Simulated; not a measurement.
MgTe: what symmetry allows forces and stress to be

```xyz
4
Lattice="4.2016 0.2529 0.1818 -1.8818 3.7651 -0.1818 0.2960 -0.1709 7.2014" Properties=species:S:1:pos:R:3 pbc="T T T"
Mg    0.2214   -0.1278    3.7013
Mg   -0.2119    0.1223   -0.3459
Te    0.3096    2.4999    1.7208
Te    2.4447    1.2672    5.7258
```

Computed with DFT PBE, scalar-relativistic, plane waves, PAW.

Plane waves to 420 eV, a k mesh through Γ of 9×9×4 on the computed 4-atom cell and Gaussian smearing (0.02 eV); no spin polarisation.

This distorted cell has space group Cm, with 2 operations.

Q: Without a calculation: in which directions can each atom feel a force?

A: A force must be left unchanged by every operation that keeps its atom in place, so it lies in the space that those operations leave fixed. Atoms that the group maps onto each other feel forces of one size.
```
atom site symmetry operations at the site equivalent to atom allowed force (Cartesian)
 Mg1              m                       2                   1  in the plane normal to (0.50, 0.87, 0.00)
 Mg2              m                       2                   2  in the plane normal to (0.50, 0.87, 0.00)
 Te3              m                       2                   3  in the plane normal to (0.50, 0.87, 0.00)
 Te4              m                       2                   4  in the plane normal to (0.50, 0.87, 0.00)
```

That leaves 8 independent force components of 12, tied by 2 conditions that the forces sum to zero, so 6 remain. A relaxation in this cell that keeps the symmetry moves the atoms in these directions alone.

Q: And the stress tensor?

A: It must be invariant under the point group, which leaves 4 independent components. Linear relations between components hold in this frame.

Q: Do the computed values obey this?

A: Yes. Forces (eV/Å):
```
Mg1  0.026 -0.015 -1.173
Mg2  1.324 -0.765  2.306
Te3 -0.123  0.071  0.523
Te4 -1.228  0.709 -1.657
```

Stress (GPa, compression positive, xx yy zz yz xz xy): 2.38 -1.56 -1.40 -1.26 2.19 -3.41. The program imposes the same operations on density, forces and stress, so this confirms the analysis and is no independent test of the calculation.

This form isn't the usual stable structure of the compound.

Timing: the PBE single point behind this (4 atoms in its input) needed 51 s (wall time) on one thread (processor not recorded). The command was `dft run input.yaml --threads 1 --pin off --max-ram 1331MiB --backend cpu --events-out ev --progress --plain --runs-dir out`. The program was a development build.
